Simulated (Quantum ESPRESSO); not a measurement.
Set up this calculation in Quantum ESPRESSO 7.5, as the native input.

```yaml
Task: relaxation of cell and atoms
Functional: PBEsol
Potentials_or_basis: GBRV 1.5 PBEsol
Cutoff: 871 eV
Density_cutoff: 7007 eV
k_mesh: 10 × 10 × 6
Occupations: fermi-dirac, width 0.05 eV
Spin: no spin polarisation
Target_pressure: 5 GPa
Mixing_beta: 0.5
Most_SCF_iterations: 120
SCF_threshold: 4e-10 Ry
Most_ionic_steps: 40
Forc_conv_thr: 0.0004 Ry/bohr
Etot_conv_thr: 1e-05 Ry
Ion_dynamics: bfgs
Cell_dynamics: bfgs
Press_conv_thr: 0.3 kbar
```

The system is AgAu.

```
Au Ag
1.0
     2.93517    0.00000    0.00000
    -1.46758    2.54193    0.00000
     0.00000    0.00000    4.69691
Au Ag
1 1
Direct
  0.66667 0.33333 0.00000
  0.00000 0.00000 0.50000
```

The cell comes from a database or a generator and needn't be the stable form of this composition.

One way to write it, as run:

pw.in

```
&CONTROL
  calculation = 'vc-relax'
  prefix = 'pwscf'
  outdir = './tmp'
  pseudo_dir = './pseudo'
  tprnfor = .true.
  tstress = .true.
  disk_io = 'low'
  nstep = 40
  forc_conv_thr = 0.0004
  etot_conv_thr = 1d-05
/
&SYSTEM
  ibrav = 0
  nat = 2
  ntyp = 2
  ecutwfc = 64
  ecutrho = 515
  nbnd = 22
  occupations = 'smearing'
  smearing = 'fd'
  degauss = 0.00367493
/
&ELECTRONS
  conv_thr = 4d-10
  electron_maxstep = 120
  mixing_beta = 0.5
/
&IONS
  ion_dynamics = 'bfgs'
/
&CELL
  cell_dynamics = 'bfgs'
  press = 50
  press_conv_thr = 0.3
/
ATOMIC_SPECIES
Au   196.9666 au_pbesol_v1.uspp.F.UPF
Ag   107.8682 ag_pbesol_v1.4.uspp.F.UPF
CELL_PARAMETERS bohr
   5.5466609953    0.0000000000    0.0000000000
  -2.7733304977    4.8035493281    0.0000000000
   0.0000000000    0.0000000000    8.8758641779
ATOMIC_POSITIONS bohr
Au     2.7733304979    1.6011831092    0.0000000000
Ag     0.0000000000    0.0000000000    4.4379320889
K_POINTS automatic
10 10 6 0 0 0
```

Potentials or basis: GBRV 1.5 PBEsol.

Launch:

```bash
$ OMP_NUM_THREADS=1 mpirun -n 2 pw.x -nk 2 -in pw.in > pw.out
```

Results of the run:

```yaml
Relaxed_volume: 16.22 Å³/atom
Relaxed_cell: a = 2.841 Å, b = 2.841 Å, c = 4.641 Å, α = 90.00°, β = 90.00°, γ = 120.00°
Space_group_after_relaxing_to_0.05_Å: P-6m2 (No. 187)
Energy_change_on_relaxing_the_enthalpy_is_what_falls: -9.8 meV/atom
Ionic_steps: 7
Pressure_after_relaxing: 5.0 GPa
Band_gap_on_the_k_mesh: none (metal or under the smearing width)
```

It took 2.4 min on 2 MPI ranks on Intel(R) Xeon(R) Platinum 8559C (Emerald Rapids) (shared host), peak memory 0.48 GiB a rank.
